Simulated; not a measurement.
# AlNi3 as a strained film

The calculation used DFT PBE, scalar-relativistic, plane waves, PAW. Run with 420 eV cutoff, 14×14×14 k-mesh, Gaussian smearing of 0.10 eV, collinear spin.

Reference structure (relaxed):

```
Al Ni
1.0
     3.56668    0.00000    0.00000
     0.00000    3.56668    0.00000
     0.00000    0.00000    3.56668
Al Ni
1 3
Direct
  0.00000 0.00000 0.00000
  0.00000 0.50000 0.50000
  0.50000 0.00000 0.50000
  0.50000 0.50000 0.00000
```

The a-b plane is strained alike in both directions, as on a substrate, while c and the atoms relax within the symmetry that the strain leaves. Stress is positive in compression; energies are free energies at the smearing used, per atom. In a metal the modulus and the response of c depend on the k mesh and the smearing, and in simple metals such as Al they can be off by tens of per cent.

```
strain (%) c (Å)  σ in plane (GPa)  ΔE (meV/atom)
      -3.0  3.6926              7.88          15.75
      -2.0  3.6515              4.93           6.70
      -1.0  3.6095              2.31           1.59
      +0.0  3.5667              0.01           0.00
      +1.0  3.5227             -1.98           1.43
      +2.0  3.4764             -3.59           5.41
      +3.0  3.4265             -4.78          11.33
```

Task: Get the biaxial modulus twice, from the stresses and from the energies of the innermost pair.

Result: From stress: M = −Δσ/Δε = (2.31 − (-1.98)) / 0.020 = 214 GPa. Two in-plane directions each store σε/2, so the energy density is Mε²: M = (mean ΔE)/(V ε²) = 1.51 meV / (11.343 Å³ × 0.010²) × 0.16022 GPa Å³/meV = 213 GPa. The two agree.

Task: How well does Mε², with M from the stresses, predict the outermost points?

Result: 13.7 meV predicted against 15.8 computed at -3.0 %; 13.7 meV predicted against 11.3 computed at +3.0 %. Compression costs more than stretching, the usual sign of bonds that stiffen as they shorten.

Task: How does c respond, and up to what thickness can a film with 1 % or 2 % misfit stay coherent on a thick substrate?

Result: c answers with ε_c = −1.22 ε. In an isotropic solid that ratio is 2ν/(1 − ν), so ν = r/(2 + r) = 0.38. A film of thickness h stores Mε²h per area, 21.4 mJ/m² per nm at 1 %. The Matthews–Blakeslee balance for pure edge misfit dislocations, h = b/(8πf(1 + ν)) × (ln(h/b) + 1), with b taken as the in-plane vector a = 3.57 Å, solved by iteration, gives 3.3 nm at f = 1 % and 1.1 nm at 2 %. This is an isotropic estimate in which the moduli cancel; the real Burgers vector, glide system, anisotropy and slow kinetics can shift it by a factor of a few, mostly upward.

The film resists in-plane strain less and less on going from compression to tension: the stress changes by a smaller amount at every step through the table. Stiffer short bonds explain part of this, but the geometry of the path probably contributes too. Stretching an fcc-derived lattice in the plane while c shrinks moves it along the Bain path towards a bcc-like arrangement, where the restoring stress must eventually weaken; compression leads away from it.

The response of c follows from the close packing. Most nearest-neighbour contacts run between adjacent (001) layers, and the change in c keeps their lengths almost constant, so the strain falls mainly on the contacts within the plane. Volume is not conserved: the cell still expands under tension and shrinks under compression. The smooth energies show no competing minimum within the strains sampled, but they don't test shear or changes of chemical order. Nor do they show how strain affects the weak itinerant magnetism for which this compound is known, since no moments are given.

Wall time of the runs with 4 atoms in the input, where recorded: PBE single point, 21 s; PBE cell relaxation (6 runs), 3.8 to 4.7 min each. They ran on one thread of virtual AMD Turin (Zen 5). Launch command: `dft run input.yaml --threads 1 --pin off --max-ram 2560MiB --backend cpu --events-out ev --progress --plain --runs-dir out`. Each time covers all that its run computed. The hosts were shared with other jobs. The program was a development build.
